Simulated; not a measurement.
Two runs on HgF

Structure from Materials Project entry mp-706 (possibly hypothetical), not relaxed further.

First run: DFT, PBE, PAW with the program's default frozen-core files, scalar-relativistic.

Command: `dft run input.yaml --threads 1 --pin off --max-ram 4096MiB --backend cpu --events-out ev --progress --plain --runs-dir out` The run took about 81 s on 1 thread of a shared machine.

```yaml
crystal:
  lattice:
    - [-1.8294764736, 1.8294764736, 5.5227494015]
    - [1.8294764736, -1.8294764736, 5.5227494015]
    - [1.8294764736, 1.8294764736, -5.5227494015]
  atoms:
    - { symbol: Hg, position: [0.88451596, 0.88451596, 0.0] }
    - { symbol: Hg, position: [0.11548404, 0.11548404, 0.0] }
    - { symbol: F, position: [0.6881518, 0.6881518, 0.0] }
    - { symbol: F, position: [0.3118482, 0.3118482, 0.0] }
kpoints:
  mp_grid: { grid: [12, 12, 12] }
  band_path:
    path:
      - [0.0, 0.0, 0.0]
      - [0.0, 0.0, 0.5]
      - [0.25, 0.25, 0.25]
      - [0.0, 0.5, 0.0]
      - [0.0, 0.0, 0.0]
      - [0.5, 0.5, -0.5]
      - [0.277433612, 0.722566388, -0.277433612]
      - [-0.277433612, 0.277433612, 0.277433612]
      - [0.0, 0.0, 0.0]
    npoints: 8
scf:
  occupations: { method: fermi_dirac, width: 0.02 }
hamiltonian:
  xc: pbe
  pseudopotentials: { kind: paw }
output:
  forces: true
  stress: true
  eigenvalues: true
  efg: { contact_densities: true }
  populations: true
  bader: true
  dos: { projected: true, de: 0.2, e_range: [-14, 8] }
  write_density: true
  write_potential: true
  elf: true
  volumetric_format: npy
```

Result: converged; pressure 2.90 GPa; largest force 0.048 eV/Å; gap on the k mesh 1.44 eV; 7 SCF iterations.

No spin–orbit coupling, which matters for the heavy atoms here.

The input is then changed:

```diff
@@ -25,4 +25,6 @@
 scf:
   occupations: { method: fermi_dirac, width: 0.02 }
+  initial_density: { chi_scale: 0.0 }
+  convergence: { dr2_threshold: 1.0e-05 }
 hamiltonian:
   xc: pbe
@@ -34,9 +36,8 @@
   efg: { contact_densities: true }
   populations: true
-  bader: true
-  dos: { projected: true, de: 0.2, e_range: [-14, 8] }
   write_density: true
   write_potential: true
   elf: true
   volumetric_format: npy
+accuracy: low
```

**Question.** Predict the outcome of the changed run.

**Answer.** It converged; energy at zero smearing 0.0 meV/atom from the first run; pressure 2.90 GPa; largest force 0.046 eV/Å; gap on the k mesh 1.44 eV; 7 SCF iterations.

The results part of its log:

```
SCF 1 converged in 7 iterations: F = -29242.820700 eV  dr2 = 4.04e-6
  greatest PAW one-centre occupation: 1.000 electrons in one spin orbital (limit 2), on the Hg atom at site 1 (counted from 0), in its partial waves of l = 0
NSCF: frozen V_eff on 65 k-points
SCF converged after 7 iterations
Free energy (F): -29242.820700 eV
Harris-Foulkes:  -29242.820700 eV  (|F-HF|=1.83e-7)
Internal energy: -29242.820700 eV  (E = F + TS)
E sigma→0 (E₀):  -29242.820700 eV
Fermi energy:    8.613149 eV
--- Per-component energies (eV) ---
  E_band       = -971.371757
  E_kinetic    = 1618.181353
  E_local      = -6932.249991  (includes V_loc(G=0)·N_el)
  E_nonlocal   = 294.893166
  E_hartree    = 2894.809448
  E_xc         = -598.549052
  E_vxc        = -726.481907  (∫ρ·V_xc dr)
  E_paw        = -20290.342388  (= ΣΔE_a)
  E_vpaw       = -1015.323154  (= ΣTr[D̂ρ^β])
  E_aug_tail   = 0.005724  (compensation charges beyond the density's cutoff)
  E_ewald      = -6229.568961
  E_smearing   = -0.000000  (= −TS)
  E_closure    = 0.000000  (closes the sum)
  Σ components = -29242.820700   (vs F -29242.820700, Δ=0.00e0)
--- Forces (eV/Å), atoms counted from 1 ---
  atom   1  Hg    -0.00000000    -0.00000000     0.04635059
  atom   2  Hg     0.00000000     0.00000000    -0.04635059
  atom   3  F      0.00000000     0.00000000    -0.02048633
  atom   4  F     -0.00000000     0.00000000     0.02048633
  max |Σ_I F_I| component: 1.13e-17 eV/Å
--- Stress (GPa, compression-positive) ---
        3.151296       0.000000      -0.000000
        0.000000       3.151296       0.000000
       -0.000000      -0.000000       2.392723
  P = ⅓ Tr σ = 2.8984 GPa (28.984 kbar)
--- PAW observables at the nuclei: V_zz in 10²¹ V/m², potentials from the cell's mean, atoms counted from 1 ---
  atom   1  Hg V_zz =   -36.723522   η = 0.0000   by run symmetry: allowed
            electrostatic potential = -16789.960177 V   contact ρ = 14129283.494681 e/Å³
  atom   2  Hg V_zz =   -36.723522   η = 0.0000   by run symmetry: allowed
            electrostatic potential = -16789.960177 V   contact ρ = 14129283.494681 e/Å³
  atom   3  F  V_zz =    +7.800403   η = 0.0000   by run symmetry: allowed
            electrostatic potential = -742.100895 V   contact ρ = 3129.561711 e/Å³
  atom   4  F  V_zz =    +7.800403   η = 0.0000   by run symmetry: allowed
            electrostatic potential = -742.100895 V   contact ρ = 3129.561711 e/Å³
--- Band table (eV; the first three rows and the last of 163) ---
  k-point 0: bands = ["-104.7360", "-104.7275", "-53.3876", "-53.2190", "-53.1672", "-53.1672", "-53.1524", "-53.1524", "-13.6163", "-13.2193", "1.2553", "2.9031", "2.9031", "3.0188", "3.1933", "3.2212", "3.2212", "3.5738", "3.6027", "3.7901", "4.2477", "4.3258", "5.5474", "5.7272", "5.7272", "5.7675", "5.7675", "11.5610", "14.0311", "17.5949", "17.5949", "20.3119", "20.8943"]
  k-point 1: bands = ["-104.7360", "-104.7275", "-53.3875", "-53.2190", "-53.1674", "-53.1673", "-53.1526", "-53.1526", "-13.5989", "-13.2278", "1.2722", "2.8543", "2.8777", "3.0660", "3.0719", "3.1826", "3.3422", "3.4872", "3.5731", "3.8056", "4.2953", "4.3372", "5.2543", "5.7252", "5.7714", "5.8400", "6.2609", "11.6327", "14.1905", "16.8824", "16.9064", "19.3628", "20.3850"]
  k-point 2: bands = ["-104.7360", "-104.7275", "-53.3874", "-53.2190", "-53.1679", "-53.1678", "-53.1531", "-53.1530", "-13.5519", "-13.2517", "1.3148", "2.6974", "2.8351", "2.9414", "3.1744", "3.1754", "3.2978", "3.4595", "3.4773", "3.8549", "4.3524", "4.3821", "5.2443", "5.7120", "5.7728", "6.1266", "6.8031", "11.8360", "14.5558", "15.6600", "15.8932", "18.2626", "18.9751"]
  k-point 162: bands = ["-104.7360", "-104.7275", "-53.3866", "-53.2201", "-53.1675", "-53.1675", "-53.1521", "-53.1521", "-13.6070", "-13.2243", "1.4924", "2.4632", "2.4632", "2.4864", "2.9351", "3.2821", "3.5856", "3.6208", "3.7413", "4.0464", "4.0464", "5.2731", "5.2731", "5.7387", "5.7761", "5.7761", "6.8533", "9.2982", "16.1937", "17.8907", "17.8907", "19.7415", "19.9957"]
--- Löwdin populations: 4 sites ---
  site symbol       q [e]
     0     Hg     19.1496
     1     Hg     19.1496
     2      F      7.6979
     3      F      7.6979
  spilling = 0.005647 (of n_electrons = 54.000000)
```
